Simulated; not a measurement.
A relaxation computed with an electronic-structure code, from input to last step.

```yaml
crystal:
  lattice:
    - [5.2100348331, 0.0, 0.0]
    - [-2.6050174165, 4.5120225201, 0.0]
    - [0.0, 0.0, 4.1733532077]
  atoms:
    - { symbol: Co, position: [0.8377799454, 0.6755598908, 0.25], spin: 0.35 }
    - { symbol: Co, position: [0.1622200546, 0.8377799454, 0.75], spin: 0.35 }
    - { symbol: Co, position: [0.3244401092, 0.1622200546, 0.25], spin: 0.35 }
    - { symbol: Co, position: [0.1622200546, 0.3244401092, 0.75], spin: 0.35 }
    - { symbol: Co, position: [0.8377799454, 0.1622200546, 0.25], spin: 0.35 }
    - { symbol: Co, position: [0.6755598908, 0.8377799454, 0.75], spin: 0.35 }
    - { symbol: W, position: [0.3333333333, 0.6666666667, 0.25] }
    - { symbol: W, position: [0.6666666667, 0.3333333333, 0.75] }
basis:
  ecutwfc: 420
kpoints:
  mp_grid: { grid: [12, 12, 10] }
hamiltonian:
  xc: pbesol
scf:
  occupations: { method: gaussian, width: 0.1 }
output:
  forces: true
  stress: true
  eigenvalues: true
  populations: true
magnetization:
  spin_polarized: true
relax:
  adjacent_minimum: "off"
  f_tol: 0.01
  max_steps: 30
  cell: { stress_tol: 0.1, fix: [volume] }
```

```bash
dft run input.yaml --threads 2 --pin off --max-ram 5120MiB --backend cpu --events-out ev --progress --plain --runs-dir out
```

The calculation used DFT PBEsol, scalar-relativistic, plane waves, PAW.

The volume is held at 1.1 times that of the relaxed cell.

Of 4 frames 3 are shown, positions in Å and forces in eV/Å; the SCF threshold varies from step to step. Steps run on the plane waves of an earlier cell, with a Pulay correction in the pressure. The basis is chosen afresh for the last frame, the zero of the energies, and at times for earlier ones too; energy and pressure can step there, also at an unchanged geometry. Where two frames share a geometry here, they differ by under 2 meV/atom and 0.3 GPa.

```xyz
8
Lattice="5.2100 0.0000 0.0000 -2.6050 4.5120 0.0000 0.0000 0.0000 4.1734" Properties=species:S:1:pos:R:3:forces:R:3 pbc="T T T" step=1 free_energy_over_end_meV_per_atom=0.06 pressure_GPa=-23.59
Co    2.6050    3.0481    1.0433    0.0000   -0.0420    0.0000
Co   -1.3373    3.7801    3.1300    0.0364   -0.0210    0.0000
Co    1.2678    0.7319    1.0433    0.0364    0.0210    0.0000
Co    0.0000    1.4639    3.1300    0.0000    0.0420    0.0000
Co    3.9423    0.7319    1.0433   -0.0364    0.0210    0.0000
Co    1.3373    3.7801    3.1300   -0.0364   -0.0210    0.0000
W     0.0000    3.0080    1.0433    0.0000    0.0000    0.0000
W     2.6050    1.5040    3.1300    0.0000    0.0000    0.0000
8
Lattice="5.2109 0.0000 0.0000 -2.6054 4.5128 0.0000 0.0000 0.0000 4.1720" Properties=species:S:1:pos:R:3:forces:R:3 pbc="T T T" step=2 free_energy_over_end_meV_per_atom=0.02 pressure_GPa=-23.58
Co    2.6054    3.0473    1.0430    0.0000   -0.0242    0.0000
Co   -1.3363    3.7800    3.1290    0.0209   -0.0121    0.0000
Co    1.2691    0.7327    1.0430    0.0209    0.0121    0.0000
Co    0.0000    1.4655    3.1290    0.0000    0.0242    0.0000
Co    3.9417    0.7327    1.0430   -0.0209    0.0121    0.0000
Co    1.3363    3.7800    3.1290   -0.0209   -0.0121    0.0000
W     0.0000    3.0085    1.0430    0.0000    0.0000    0.0000
W     2.6054    1.5043    3.1290    0.0000    0.0000    0.0000
8
Lattice="5.2112 0.0000 0.0000 -2.6056 4.5131 0.0000 0.0000 0.0000 4.1714" Properties=species:S:1:pos:R:3:forces:R:3 pbc="T T T" step=4 free_energy_over_end_meV_per_atom=0.00 pressure_GPa=-23.55
Co    2.6056    3.0456    1.0429    0.0000    0.0008    0.0000
Co   -1.3347    3.7793    3.1286   -0.0007    0.0004    0.0000
Co    1.2709    0.7337    1.0429   -0.0007   -0.0004    0.0000
Co    0.0000    1.4675    3.1286    0.0000   -0.0008    0.0000
Co    3.9404    0.7337    1.0429    0.0007   -0.0004    0.0000
Co    1.3347    3.7793    3.1286    0.0007    0.0004    0.0000
W     0.0000    3.0087    1.0429    0.0000    0.0000    0.0000
W     2.6056    1.5044    3.1286    0.0000    0.0000    0.0000
```

The run took 110 s on 2 threads of AMD EPYC 9R45 96-Core Processor (Zen 5), with other jobs on the host, peak memory 1.5 GiB.

Spin-orbit coupling is left out, which matters for the bands of heavy elements.